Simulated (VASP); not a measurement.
TiRh: equation of state with PBE

The system is TiRh.

```xyz
2
Lattice="2.9880 0.0000 0.0000 0.0000 2.9880 0.0000 0.0000 0.0000 3.3500" Properties=species:S:1:pos:R:3 pbc="T T T"
Rh    0.0000    0.0000    0.0000
Ti    1.4940    1.4940    1.6750
```

```yaml
Program: VASP 6.6.1
Task: equation of state
Functional: PBE
Potentials_or_basis: VASP PAW PBE potentials, release 64 (Rh_pv, Ti_sv)
Cutoff: 520 eV
k_mesh: 9 × 9 × 8
Occupations: fermi-dirac, width 0.05 eV
Spin: no spin polarisation
Further_INCAR_settings: ALGO = Normal; EDIFF = 1e-07; NBANDS = 20
```

* Equilibrium volume: 15.00 Å³/atom
* Bulk modulus at fixed shape and positions: 189 GPa
* Pressure derivative of the bulk modulus: 4.4

Energy against volume, from the lowest point:
| volume (Å³/atom) | energy (meV/atom) |
| --- | --- |
| 14.057 | 39.17 |
| 14.356 | 17.54 |
| 14.656 | 4.78 |
| 14.955 | 0.00 |
| 15.254 | 2.36 |
| 15.553 | 11.14 |
| 15.852 | 25.68 |

All runs of the series together: 3.2 min on 1 thread of Intel(R) Xeon(R) Platinum 8488C (Sapphire Rapids) (shared host).

Caveat: the cell was scaled at fixed shape and fractional positions, which overstates the stiffness of a crystal with free parameters, most of all of layers and chains.
